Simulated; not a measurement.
Level of theory: DFT PBE, scalar-relativistic, plane waves, PAW.

Structure of TaRu:

```
CELL_PARAMETERS angstrom
3.05634 0.00000 0.00000
0.00000 3.05634 0.00000
0.00000 0.00000 3.42260
ATOMIC_POSITIONS crystal
Ta 0.50000 0.50000 0.50000
Ru 0.00000 0.00000 0.00000
```

Settings: cutoff 420 eV, Γ-centred mesh 14×14×12 on the computed 2-atom cell, Gaussian smearing of 0.10 eV; no spin polarisation.

Levels along Γ–X–M–Γ–Z–R–A–Z | X–R | M–A, in eV from the Fermi level, sorted by energy at each point. Points in fractions of the primitive reciprocal vectors: Γ (0.000 0.000 0.000), X (0.000 0.500 0.000), M (0.500 0.500 0.000), Z (0.000 0.000 0.500), R (0.000 0.500 0.500), A (0.500 0.500 0.500).
```csv
point,"k (1/Å, with 2π)",band 11,band 12,band 13,band 14,band 15,band 16,band 17
Γ,0.000,-5.49,-2.29,-2.29,-1.40,0.41,1.83,4.30
-,0.147,-5.40,-2.32,-2.25,-1.43,0.44,1.75,3.69
-,0.294,-5.14,-2.39,-2.12,-1.52,0.44,1.62,2.57
-,0.441,-4.75,-2.47,-1.93,-1.64,0.18,1.53,1.66
-,0.587,-4.33,-2.54,-1.76,-1.69,-0.36,0.64,1.64
-,0.734,-4.01,-2.56,-1.85,-1.43,-1.02,-0.06,1.05
-,0.881,-3.69,-2.56,-1.90,-1.64,-1.23,-0.51,0.68
X,1.028,-3.44,-2.55,-1.95,-1.92,-1.15,-0.68,0.55
-,1.175,-3.47,-2.68,-2.41,-1.82,-1.22,0.07,0.59
-,1.322,-3.32,-3.02,-2.58,-2.44,-0.39,0.68,1.05
-,1.468,-3.45,-3.24,-2.80,-1.93,0.49,0.78,2.04
-,1.615,-3.86,-3.77,-2.03,-1.04,0.88,1.39,2.45
-,1.762,-4.19,-4.16,-1.11,0.02,0.96,2.23,2.32
-,1.909,-4.41,-4.40,-0.19,0.97,1.05,1.89,2.84
M,2.056,-4.48,-4.48,0.33,1.22,1.40,1.40,3.04
-,2.264,-4.39,-4.26,-0.50,0.35,1.43,1.79,2.70
-,2.471,-4.12,-3.65,-1.77,-1.02,0.93,1.79,2.10
-,2.679,-3.72,-2.99,-2.72,-1.97,0.45,1.42,1.59
-,2.886,-4.03,-3.24,-2.05,-1.83,0.81,0.86,1.00
-,3.094,-4.82,-2.77,-1.78,-1.72,0.68,1.41,1.54
-,3.302,-5.32,-2.42,-2.13,-1.47,0.48,1.68,3.14
Γ,3.509,-5.49,-2.29,-2.29,-1.40,0.41,1.83,4.30
-,3.641,-5.44,-2.27,-2.27,-1.37,0.30,1.81,4.13
-,3.772,-5.30,-2.23,-2.23,-1.30,-0.02,1.74,3.49
-,3.903,-5.06,-2.14,-2.14,-1.18,-0.50,1.55,2.74
-,4.034,-4.75,-2.03,-2.03,-1.08,-1.04,1.18,2.03
-,4.165,-4.37,-1.90,-1.90,-1.67,-0.91,0.65,1.44
-,4.296,-3.99,-2.20,-1.78,-1.78,-0.80,0.19,1.04
Z,4.427,-3.78,-2.46,-1.73,-1.73,-0.76,0.01,0.89
-,4.574,-3.76,-2.61,-1.83,-1.43,-1.08,-0.19,1.15
-,4.721,-3.59,-2.65,-2.09,-1.66,-0.88,-0.47,1.58
-,4.868,-3.11,-2.43,-2.30,-2.22,-0.65,-0.29,1.94
-,5.015,-2.77,-2.69,-2.38,-1.56,-0.73,0.28,2.07
-,5.162,-3.05,-3.04,-1.50,-0.71,-0.64,0.75,1.89
-,5.308,-3.26,-3.24,-0.91,-0.31,0.20,1.01,1.38
R,5.455,-3.33,-3.30,-0.85,0.54,0.62,0.62,1.03
-,5.602,-3.37,-3.33,-0.82,0.31,0.32,0.63,1.12
-,5.749,-3.46,-3.41,-0.75,-0.35,-0.24,0.63,1.41
-,5.896,-3.58,-3.50,-1.11,-0.89,-0.65,0.63,1.89
-,6.043,-3.69,-3.56,-1.81,-1.50,-0.53,0.60,2.56
-,6.189,-3.57,-3.29,-2.41,-2.01,-0.42,0.53,3.26
-,6.336,-3.47,-2.89,-2.71,-2.35,-0.35,0.43,3.61
A,6.483,-3.34,-3.16,-2.47,-2.47,-0.32,0.37,3.67
-,6.691,-3.35,-2.82,-2.61,-2.57,-0.37,0.49,3.57
-,6.899,-3.36,-2.92,-2.79,-2.46,-0.47,0.76,3.19
-,7.106,-3.35,-3.24,-2.93,-2.23,-0.51,0.99,2.02
-,7.314,-3.50,-3.27,-2.74,-2.14,-0.44,0.78,1.08
-,7.521,-3.67,-3.08,-2.17,-2.03,-0.33,-0.31,1.03
-,7.729,-3.76,-2.75,-1.84,-1.34,-1.24,-0.17,0.94
Z,7.937,-3.78,-2.46,-1.73,-1.73,-0.76,0.01,0.89
X,7.937,-3.44,-2.55,-1.95,-1.92,-1.15,-0.68,0.55
-,8.068,-3.41,-2.57,-2.01,-1.69,-1.40,-0.58,0.87
-,8.199,-3.23,-2.41,-2.27,-1.89,-1.15,-0.35,1.54
-,8.330,-2.86,-2.58,-2.36,-1.97,-0.54,-0.09,1.79
-,8.461,-2.88,-2.76,-2.35,-1.31,0.06,0.14,1.69
-,8.592,-3.13,-3.06,-1.74,-0.53,0.30,0.57,1.42
-,8.724,-3.28,-3.24,-1.14,0.20,0.43,0.91,1.01
R,8.855,-3.33,-3.30,-0.85,0.54,0.62,0.62,1.03
M,8.855,-4.48,-4.48,0.33,1.22,1.40,1.40,3.04
-,8.986,-4.45,-4.45,0.33,1.11,1.11,1.19,3.06
-,9.117,-4.38,-4.38,0.34,0.45,0.45,1.09,3.14
-,9.248,-4.24,-4.24,-0.29,-0.29,0.35,0.92,3.25
-,9.379,-4.05,-4.05,-1.02,-1.02,0.35,0.64,3.39
-,9.510,-3.80,-3.80,-1.67,-1.67,0.26,0.36,3.53
-,9.642,-3.51,-3.38,-2.21,-2.21,-0.14,0.36,3.63
A,9.773,-3.34,-3.16,-2.47,-2.47,-0.32,0.37,3.67
```

Spin-orbit coupling is left out, which matters for the bands of heavy elements.

A run of the PBE single point behind this (2 atoms in its input) took 47 s (wall time) on one thread of Arm Neoverse V1. The command was `dft run input.yaml --threads 1 --pin off --max-ram 2560MiB --backend cpu --events-out ev --progress --plain --runs-dir out`. The host was shared, and the program was a development build.
